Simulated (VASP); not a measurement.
# LiF (Griceite) (Fm-3m) in VASP: further runs

Runs on LiF (Griceite). Level: PBE. Tasks: single point, relaxation of cell and atoms.

All numbers are computed with VASP 6.6.1; they aren't measurements. Logs are shortened: lines on timing, memory, paths and dates and some standing lists are left out, and cuts for length are marked.

### Step 1. The crystal as given

Symmetry: Fm-3m, No. 225, cubic system. Conventional cell: a = 4.028 Å, b = 4.028 Å, c = 4.028 Å, α = 90.00°, β = 90.00°, γ = 90.00°. Around F (site symmetry m-3m) lie 6 Li at 2.01 Å. Li (site symmetry m-3m) has 6 F at 2.01 Å as nearest neighbours.

### Step 2. Single point, PBE

INCAR reads:

```
SYSTEM = LiF
ALGO     = Fast           ! electronic algorithm
EDIFF    = 1E-6           ! SCF threshold, eV
ENCUT    = 400            ! plane-wave cutoff, eV
GGA      = PE             ! functional
ISIF     = 2              ! what is computed and relaxed
ISMEAR   = 0              ! smearing method
LASPH    = .True.         ! aspherical terms in the spheres
LCHARG   = .True.         ! write CHGCAR
LELF     = .True.         ! ELF
LREAL    = .False.        ! projectors in reciprocal space
LVHAR    = .True.       
LWAVE    = .False.        ! write WAVECAR
NELM     = 80             ! most SCF steps
PREC     = Accurate       ! precision mode
SIGMA    = 0.02           ! smearing width, eV
```

KPOINTS reads:

```
k-points
0
Gamma
  5 5 5
  0 0 0
```

POSCAR reads:

```
LiF
1.0
    0.0000000000      2.0140000000      2.0140000000
    2.0140000000      0.0000000000      2.0140000000
    2.0140000000      2.0140000000      0.0000000000
F Li
1 1
Direct
    0.5000000000      0.5000000000      0.5000000000
    0.0000000000      0.0000000000      0.0000000000
```

Potentials or basis: VASP PAW PBE potentials, release 64 (F_GW, Li_GW).

The run is started by

```
cat potpaw_PBE.64/F_GW/POTCAR potpaw_PBE.64/Li_GW/POTCAR > POTCAR
mpirun -np 1 vasp_std > vasp.out
```

OUTCAR:

```text
SYSTEM = LiF
   EDIFF = 1E-6
   ENCUT = 400
   GGA = PE
   ISIF = 2
   ISMEAR = 0
   LASPH = .True.
   LREAL = .False.
   NELM = 80
   PREC = Accurate

 ion  position               nearest neighbor table
   1  0.500  0.500  0.500-   2 2.01   2 2.01   2 2.01   2 2.01   2 2.01   2 2.01
   2  0.000  0.000  0.000-   1 2.01   1 2.01   1 2.01   1 2.01   1 2.01   1 2.01

  LATTYP: Found a face centered cubic cell.
 ALAT       =     4.0280000000

  Lattice vectors:

 A1 = (   0.0000000000,   2.0140000000,   2.0140000000)
 A2 = (   2.0140000000,   0.0000000000,   2.0140000000)
 A3 = (   2.0140000000,   2.0140000000,   0.0000000000)

Analysis of symmetry for initial positions (statically):
=====================================================================
 Subroutine PRICEL returns:
 Original cell was already a primitive cell.

 Routine SETGRP: Setting up the symmetry group for a
 face centered cubic supercell.

 Subroutine GETGRP returns: Found 48 space group operations
 (whereof 48 operations were pure point group operations)
 out of a pool of 48 trial point group operations.

The static configuration has the point symmetry O_h .

Analysis of symmetry for dynamics (positions and initial velocities):
=====================================================================
 Subroutine PRICEL returns:
 Original cell was already a primitive cell.

 Routine SETGRP: Setting up the symmetry group for a
 face centered cubic supercell.

 Subroutine GETGRP returns: Found 48 space group operations
 (whereof 48 operations were pure point group operations)
 out of a pool of 48 trial point group operations.

The dynamic configuration has the point symmetry O_h .

 Subroutine INISYM returns: Found 48 space group operations
 (whereof 48 operations are pure point group operations),
 and found     1 'primitive' translations

----------------------------------------------------------------------------------------

                                     Primitive cell

  volume of cell :      16.3384

  direct lattice vectors                    reciprocal lattice vectors
     0.000000000  2.014000000  2.014000000    -0.248262165  0.248262165  0.248262165
     2.014000000  0.000000000  2.014000000     0.248262165 -0.248262165  0.248262165
     2.014000000  2.014000000  0.000000000     0.248262165  0.248262165 -0.248262165

  length of vectors
     2.848226115  2.848226115  2.848226115     0.430002683  0.430002683  0.430002683

  position of ions in fractional coordinates (direct lattice)
     0.500000000  0.500000000  0.500000000
     0.000000000  0.000000000  0.000000000

  ion indices of the primitive-cell ions
   primitive index   ion index
                 1           1
                 2           2

----------------------------------------------------------------------------------------

 KPOINTS: k-points

Automatic generation of k-mesh.
 Grid dimensions read from file:
 generate k-points for:    5    5    5

 Generating k-lattice:

  Cartesian coordinates                     Fractional coordinates (reciprocal lattice)
    -0.049652433  0.049652433  0.049652433     0.200000000  0.000000000  0.000000000
     0.049652433 -0.049652433  0.049652433     0.000000000  0.200000000  0.000000000
     0.049652433  0.049652433 -0.049652433     0.000000000  0.000000000  0.200000000

  Length of vectors
     0.086000537  0.086000537  0.086000537

  Shift w.r.t. Gamma in fractional coordinates (k-lattice)
     0.000000000  0.000000000  0.000000000

 Subroutine IBZKPT returns following result:
 ===========================================

 Found     10 irreducible k-points:

 Following reciprocal coordinates:
            Coordinates               Weight
  0.000000  0.000000  0.000000      1.000000
  0.200000  0.000000  0.000000      8.000000
  0.400000  0.000000  0.000000      8.000000
  0.200000  0.200000  0.000000      6.000000
  0.400000  0.200000  0.000000     24.000000
 -0.400000  0.200000  0.000000     24.000000
 -0.200000  0.200000  0.000000     12.000000
  0.400000  0.400000  0.000000      6.000000
 -0.400000  0.400000  0.000000     12.000000
 -0.400000  0.400000  0.200000     24.000000
   k-points           NKPTS =     10   k-points in BZ     NKDIM =     10   number of bands    NBANDS=      8
   number of dos      NEDOS =    301   number of ions     NIONS =      2
   total plane-waves  NPLWV =   8000
   dimension x,y,z NGX =    20 NGY =   20 NGZ =   20
   dimension x,y,z NGXF=    40 NGYF=   40 NGZF=   40
   ions per type =               1   1
   NGX,Y,Z   is equivalent  to a cutoff of  11.67, 11.67, 11.67 a.u.
   NGXF,Y,Z  is equivalent  to a cutoff of  23.35, 23.35, 23.35 a.u.
 SYSTEM =  LiF
   PREC   = accura    normal or accurate (medium, high low for compatibility)
   ISTART =      0    job   : 0-new  1-cont  2-samecut
   ICHARG =      2    charge: 1-file 2-atom 10-const
   ISPIN  =      1    spin polarized calculation?
   LNONCOLLINEAR =      F non collinear calculations
   LSORBIT =      F    spin-orbit coupling
   LASPH  =      T    aspherical Exc in radial PAW
   ENCUT  =  400.0 eV  29.40 Ry    5.42 a.u.   4.64  4.64  4.64*2*pi/ulx,y,z
   NELM   =     80;   NELMIN=  2; NELMDL= -5     # of ELM steps
   EDIFF  = 0.1E-05   stopping-criterion for ELM
   LREAL  =      F    real-space projection
   EDIFFG = 0.1E-04   stopping-criterion for IOM
   NSW    =      0    number of steps for IOM
   IBRION =     -1    ionic relax: 0-MD 1-quasi-New 2-CG
   NFREE  =      0    steps in history (QN), initial steepest desc. (CG)
   ISIF   =      2    stress and relaxation
   ISYM   =      2    0-nonsym 1-usesym 2-fastsym
   POTIM  = 0.5000    time-step for ionic-motion
   TEBEG  =    0.0;   TEEND  =   0.0 temperature during run
   PSTRESS=    0.0 pullay stress
   NELECT =       8.0000    total number of electrons
   NUPDOWN=      -1.0000    fix difference up-down
   EMIN   =  10.00;   EMAX   =-10.00  energy-range for DOS
   EFERMI =   0.00;   METHOD = LEGACY
   ISMEAR =     0;   SIGMA  =   0.02  broadening in eV -4-tet -1-fermi 0-gaus
   EFERMI_NEDOS =   21; number of points for ismear=-14 and -15
   IALGO  =     68    algorithm
   IMIX   =      4    mixing-type and parameters
     AMIX     =   0.40;   BMIX     =  1.00
     AMIX_MAG =   1.60;   BMIX_MAG =  1.00
  volume/ion in A,a.u.               =       8.17        55.13
  Fermi-wavevector in a.u.,A,eV,Ry     =   1.290334  2.438377 22.653169  1.664961
  Thomas-Fermi vector in A             =   2.422172
   LORBIT       =      0    0 simple, 1 ext, 2 COOP (PROOUT), +10 PAW based schemes
   GGA     = PE    functional components
   LHFCALC =     F    Hartree Fock is set to
   AEXX    =    0.0000 exact exchange contribution
   IVDW    =     0    specifies the selected vdW correction
   LEPSILON=     F    determine dielectric tensor
   LRPA    =     F    only Hartree local field effects (RPA)
 non-spin polarized calculation
 RMM-DIIS sequential band-by-band and
 Gauss-broadening in eV      SIGMA  =   0.02
  energy-cutoff  :      400.00
  volume of cell :       16.34
 maximum number of plane-waves:       307
   NGX =  9   NGY =  9   NGZ =  9

 number of electron       7.9999998 magnetization

 Free energy of the ion-electron system (eV)
  ---------------------------------------------------
  ext. energy  EPLUGINS =         0.00000000
  ---------------------------------------------------
  free energy    TOTEN  =        -9.64149589 eV

  energy without entropy =       -9.64149589  energy(sigma->0) =       -9.64149589

 E-fermi :  -3.1779     XC(G=0):  -9.6332

 val. band max:       -3.2726590528   @ k =   0.0000   0.0000   0.0000
 cond. band min:       5.8440139062   @ k =   0.0000   0.0000   0.0000
 fundamental gap:      9.1166729590
 Fermi energy:        -3.1778907631

 k-point     1 :       0.0000    0.0000    0.0000
  band No.  band energies     occupation
      1     -23.3161      2.00000
      2      -3.2727      2.00000
      3      -3.2727      2.00000
      4      -3.2727      2.00000
      5       5.8440      0.00000
      6      20.7643      0.00000
      7      20.8914      0.00000
      8      21.1145      0.00000

 k-point     2 :       0.2000    0.0000    0.0000
  band No.  band energies     occupation
      1     -23.1537      2.00000
      2      -4.2356      2.00000
      3      -3.3458      2.00000
      4      -3.3458      2.00000
      5       6.8025      0.00000
      6      15.6530      0.00000
      7      18.0315      0.00000
      8      18.0315      0.00000

 k-point     3 :       0.4000    0.0000    0.0000
  band No.  band energies     occupation
      1     -22.8817      2.00000
      2      -5.5588      2.00000
      3      -3.4718      2.00000
      4      -3.4718      2.00000
      5       7.5691      0.00000
      6      13.6514      0.00000
      7      15.9874      0.00000
      8      15.9874      0.00000

 k-point     4 :       0.2000    0.2000    0.0000
  band No.  band energies     occupation
      1     -23.0959      2.00000
      2      -4.2331      2.00000
      3      -3.6351      2.00000
      4      -3.6351      2.00000
      5       7.4120      0.00000
      6      16.5859      0.00000
      7      17.3506      0.00000
      8      17.7759      0.00000

 k-point     5 :       0.4000    0.2000    0.0000
  band No.  band energies     occupation
      1     -22.8374      2.00000
      2      -5.3114      2.00000
      3      -3.9826      2.00000
      4      -3.8023      2.00000
      5       8.8535      0.00000
      6      13.4123      0.00000
      7      15.8907      0.00000
      8      16.6847      0.00000

 k-point     6 :      -0.4000    0.2000    0.0000
  band No.  band energies     occupation
      1     -22.7404      2.00000
      2      -5.5545      2.00000
      3      -4.4265      2.00000
      4      -3.6614      2.00000
      5       9.0493      0.00000
      6      12.6194      0.00000
      7      15.8956      0.00000
      8      16.0266      0.00000

 k-point     7 :      -0.2000    0.2000    0.0000
  band No.  band energies     occupation
      1     -22.9452      2.00000
      2      -4.8600      2.00000
      3      -4.1264      2.00000
      4      -3.3662      2.00000
      5       8.0617      0.00000
      6      13.5151      0.00000
      7      16.6228      0.00000
      8      16.7831      0.00000

 k-point     8 :       0.4000    0.4000    0.0000
  band No.  band energies     occupation
      1     -22.6652      2.00000
      2      -5.9305      2.00000
      3      -4.1757      2.00000
      4      -4.1757      2.00000
      5      10.7593      0.00000
      6      13.6647      0.00000
      7      14.7739      0.00000
      8      17.0847      0.00000

 k-point     9 :      -0.4000    0.4000    0.0000
  band No.  band energies     occupation
      1     -22.5994      2.00000
      2      -5.9069      2.00000
      3      -4.6485      2.00000
      4      -4.0913      2.00000
      5      11.7205      0.00000
      6      11.8510      0.00000
      7      14.8881      0.00000
      8      16.6554      0.00000

 k-point    10 :      -0.4000    0.4000    0.2000
  band No.  band energies     occupation
      1     -22.6512      2.00000
      2      -5.4874      2.00000
      3      -4.8793      2.00000
      4      -3.9342      2.00000
      5      10.7096      0.00000
      6      12.2319      0.00000
      7      15.0748      0.00000
      8      16.1731      0.00000

------------------------ aborting loop because EDIFF is reached ----------------------------------------

  FORCE on cell =-STRESS in cart. coord.  units (eV):
  Direction    XX          YY          ZZ          XY          YZ          ZX
  --------------------------------------------------------------------------------------
  -------------------------------------------------------------------------------------
  Total       -3.7075724     -3.7075724     -3.7075724     -0.0000000      0.0000000     -0.0000000
  in kB     -363.5731760   -363.5731760   -363.5731760     -0.0000000      0.0000000     -0.0000000
  external PRESSURE =    -363.5731760 kB  Pullay stress =       0.0000000 kB

 VOLUME and BASIS-vectors are now :
 -----------------------------------------------------------------------------
  energy-cutoff  :      400.00
  volume of cell :       16.34
      direct lattice vectors                 reciprocal lattice vectors
     0.000000000  2.014000000  2.014000000    -0.248262165  0.248262165  0.248262165
     2.014000000  0.000000000  2.014000000     0.248262165 -0.248262165  0.248262165
     2.014000000  2.014000000  0.000000000     0.248262165  0.248262165 -0.248262165

 POSITION                                       TOTAL-FORCE (eV/Angst)
 -----------------------------------------------------------------------------------
      2.01400      2.01400      2.01400         0.000000     -0.000000      0.000000
      0.00000      0.00000      0.00000        -0.000000      0.000000     -0.000000
 -----------------------------------------------------------------------------------
    total drift:                                0.000000      0.000000      0.000000

  FREE ENERGIE OF THE ION-ELECTRON SYSTEM (eV)
  ---------------------------------------------------
  free  energy   TOTEN  =        -9.6414958944 eV

  energy  without entropy=       -9.6414958944  energy(sigma->0) =       -9.64149589
```

Wall time 4.1 s (1 thread of Intel Xeon Platinum 8488C (Sapphire Rapids), shared host); peak memory 0.12 GiB.

The run converged, but a check on its numbers failed (symmetry, net force, bounds or a known fault of this set-up), so they aren't taken as properties of the crystal.

Caveat: the k mesh is coarse (spacing up to 0.54 Å⁻¹), so the values aren't converged; the cutoff lies under the usual one of these potentials, so the numbers hold a large basis-set error; the pressure on the cell as given is tens of GPa.

### Step 3. Single point, PBE

INCAR reads:

```
SYSTEM = LiF
ALGO = Normal ; EDIFF = 1E-6
ENCUT = 500 ; GGA = PE
ISIF = 2 ; ISMEAR = 0
LASPH = .TRUE. ; LCHARG = .FALSE.
LREAL = .FALSE. ; LWAVE = .FALSE.
NELM = 60 ; PREC = Accurate
SIGMA = 0.02
```

KPOINTS reads:

```
k-points
0
G
  5 5 5
  0 0 0
```

POSCAR is that of step 2.

Potentials or basis: VASP PAW PBE potentials, release 64 (F_GW, Li_GW).

The run is started by

```
cat potpaw_PBE.64/F_GW/POTCAR potpaw_PBE.64/Li_GW/POTCAR > POTCAR
mpirun -np 1 vasp_std > vasp.out
```

OUTCAR:

```text
SYSTEM = LiF
   EDIFF = 1E-6
   ENCUT = 500
   GGA = PE
   ISIF = 2
   ISMEAR = 0
   LASPH = .TRUE.
   LREAL = .FALSE.
   NELM = 60
   PREC = Accurate

 ion  position               nearest neighbor table
   1  0.500  0.500  0.500-   2 2.01   2 2.01   2 2.01   2 2.01   2 2.01   2 2.01
   2  0.000  0.000  0.000-   1 2.01   1 2.01   1 2.01   1 2.01   1 2.01   1 2.01

  LATTYP: Found a face centered cubic cell.
 ALAT       =     4.0280000000

  Lattice vectors:

[... 283 lines left out ...]

  FORCE on cell =-STRESS in cart. coord.  units (eV):
  Direction    XX          YY          ZZ          XY          YZ          ZX
  --------------------------------------------------------------------------------------
  -------------------------------------------------------------------------------------
  Total       -0.3164381     -0.3164381     -0.3164381     -0.0000000     -0.0000000      0.0000000
  in kB      -31.0306544    -31.0306544    -31.0306544     -0.0000000     -0.0000000      0.0000000
  external PRESSURE =     -31.0306544 kB  Pullay stress =       0.0000000 kB

 VOLUME and BASIS-vectors are now :
 -----------------------------------------------------------------------------
  energy-cutoff  :      500.00
  volume of cell :       16.34
      direct lattice vectors                 reciprocal lattice vectors
     0.000000000  2.014000000  2.014000000    -0.248262165  0.248262165  0.248262165
     2.014000000  0.000000000  2.014000000     0.248262165 -0.248262165  0.248262165
     2.014000000  2.014000000  0.000000000     0.248262165  0.248262165 -0.248262165

 POSITION                                       TOTAL-FORCE (eV/Angst)
 -----------------------------------------------------------------------------------
      2.01400      2.01400      2.01400         0.000000      0.000000      0.000000
      0.00000      0.00000      0.00000        -0.000000     -0.000000     -0.000000
 -----------------------------------------------------------------------------------
    total drift:                               -0.000000     -0.000000      0.000000

  FREE ENERGIE OF THE ION-ELECTRON SYSTEM (eV)
  ---------------------------------------------------
  free  energy   TOTEN  =        -9.6142818305 eV

  energy  without entropy=       -9.6142818305  energy(sigma->0) =       -9.61428183
```

stdout:

```text
POSCAR found type information on POSCAR F Li
 POSCAR found :  2 types and       2 ions
 scaLAPACK will be used
 LDA part: xc-table for (Slater+PW92), standard interpolation
 POSCAR, INCAR and KPOINTS ok, starting setup
 FFT: planning ... GRIDC
 FFT: planning ... GRID_SOFT
 FFT: planning ... GRID
 WAVECAR not read
 entering main loop
```

Wall time 8 s (1 thread of Intel Xeon Platinum 8375C at 2.90GHz (Ice Lake), shared host); peak memory 0.13 GiB.

What came out:

| Property | Result |
| --- | --- |
| Free energy | -9.6143 eV |
| Band gap on the k mesh | 9.05 eV, direct |

Caveat: the k mesh is coarse (spacing up to 0.54 Å⁻¹), so the values aren't converged; the cutoff is under 1.25 times the usual one of these potentials, so pressure, stress and relaxed cells hold a basis-set (Pulay) error. PBE gaps usually lie below the measured ones, often by a third to a half.

### Step 4. Single point, PBE

INCAR reads:

```
SYSTEM = LiF
PREC = Accurate
ENCUT = 520
EDIFF = 1E-6
ISMEAR = 0
SIGMA = 0.028999999999999998
LREAL = .FALSE.
LASPH = .TRUE.
NELM = 60
ALGO = Fast
ISIF = 2
LWAVE = .FALSE.
LCHARG = .TRUE.
GGA = PE
LELF = .TRUE.
LVHAR = .TRUE.
NBANDS = 12
```

KPOINTS reads:

```
Automatic mesh
0
G
  11 11 11
  0 0 0
```

POSCAR is that of step 3.

Potentials or basis: VASP PAW PBE potentials, release 64 (F, Li_sv).

The run is started by

```
cat potpaw_PBE.64/F/POTCAR potpaw_PBE.64/Li_sv/POTCAR > POTCAR
mpirun -np 1 vasp_std > vasp.out
```

Wall time 6 s (1 thread of Intel Xeon 6975P-C (Granite Rapids), shared host); peak memory 0.12 GiB.

Results (log left out):

| Quantity | Value |
| --- | --- |
| Free energy | -9.6376 eV |
| Band gap on the k mesh | 9.09 eV, direct |

Levels at points of the mesh, in eV from the valence-band top:
```csv
k point,band 3,band 4,band 5,band 6,band 7,band 8
"(0.00, 0.00, 0.00)",0.00,0.00,0.00,9.09,23.97,23.97
```

Caveat: the cutoff is under 1.25 times the usual one of these potentials, so pressure, stress and relaxed cells hold a basis-set (Pulay) error; an odd mesh through Γ misses points on the zone boundary, where band edges often lie.

(Continued in part 2 of 2.)
